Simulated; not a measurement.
Input and command of a plane-wave DFT calculation:

```yaml
crystal:
  lattice:
    - [-3.068376719, 3.068376719, 2.5198993623]
    - [3.068376719, -3.068376719, 2.5198993623]
    - [3.068376719, 3.068376719, -2.5198993623]
  atoms:
    - { symbol: Ta, position: [0.6630661939, 0.8369338061, 0.5] }
    - { symbol: Ta, position: [0.8369338061, 0.3369338061, 0.1738676123] }
    - { symbol: Ta, position: [0.3369338061, 0.1630661939, 0.5] }
    - { symbol: Ta, position: [0.1630661939, 0.6630661939, 0.8261323878] }
    - { symbol: Si, position: [0.2615224897, 0.2384775103, 0.0] }
    - { symbol: Si, position: [0.75, 0.75, 0.0] }
basis:
  ecutwfc: 420
kpoints:
  mp_grid: { grid: [12, 12, 12] }
hamiltonian:
  xc: pbesol
scf:
  occupations: { method: gaussian, width: 0.15 }
output:
  forces: true
  stress: true
  eigenvalues: true
```

```bash
dft run input.yaml --threads 1 --pin off --max-ram 2560MiB --backend cpu --events-out ev --progress --plain --runs-dir out
```

Processor: Arm Neoverse V1, 1 thread, on a host shared with other jobs.

Q: Estimate time, memory and problem size.

A: About 3 min on 1 thread of Arm Neoverse V1, on a shared host, peak memory 1.2 GiB. It solves 36 bands at 476 k points (the mesh reduced by symmetry) with about 1881 plane waves, in 6 SCF iterations.
